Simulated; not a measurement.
Runs of the program on HfO2. Symmetry: Fm-3m, No. 225, cubic system. The conventional cell has a = 5.115 Å, b = 5.115 Å, c = 5.115 Å, α = 90.00°, β = 90.00°, γ = 90.00°. Hf (site symmetry m-3m) is surrounded by 8 O at 2.21 Å. O (site symmetry -43m) has 4 Hf at 2.21 Å as nearest neighbours. Measurements of this composition are mostly on another form, of space group No. 14.

```csv
task,level,cutoff (eV),gap on the mesh (eV),pressure (GPa),V0 of scaled cells (Å³/atom),B0 (GPa)
equation of state,r2SCAN,-,-,-,10.78,(c)
band structure,LDA,343,3.61,-16.5,-,-
equation of state,PBEsol,-,-,-,10.69,265
band structure,PBEsol,343,(b),(a),-,-
```

Alike in all rows: potentials or basis all-electron LAPW, scalar-relativistic; no spin polarisation; cell as given; k mesh 9 × 9 × 9; smearing fermi-dirac 0.05 eV; basis error allowed 0.002 eV/atom.

Task: Fill in the values left out.

Result: (a) -10.2; (b) 3.69; (c) 271.

Caveats: spin-orbit coupling is left out, which moves the levels of the heavy elements (some runs); the mesh misses the band edges, which the band path finds closer together (some runs).

A k mesh can miss the band edges, and the runs leave out spin-orbit coupling on Hf.

Wall times with 3 atoms in the input: LDA band structure, 13 s; PBEsol band structure, 13 s; PBEsol equation of state, 54 s; r2SCAN equation of state, 67 s. They ran on 2 threads of Arm Neoverse V1 or Arm Neoverse V2. This isn't a like-for-like benchmark. The hosts were shared, so the times are rough. The program was a development build.
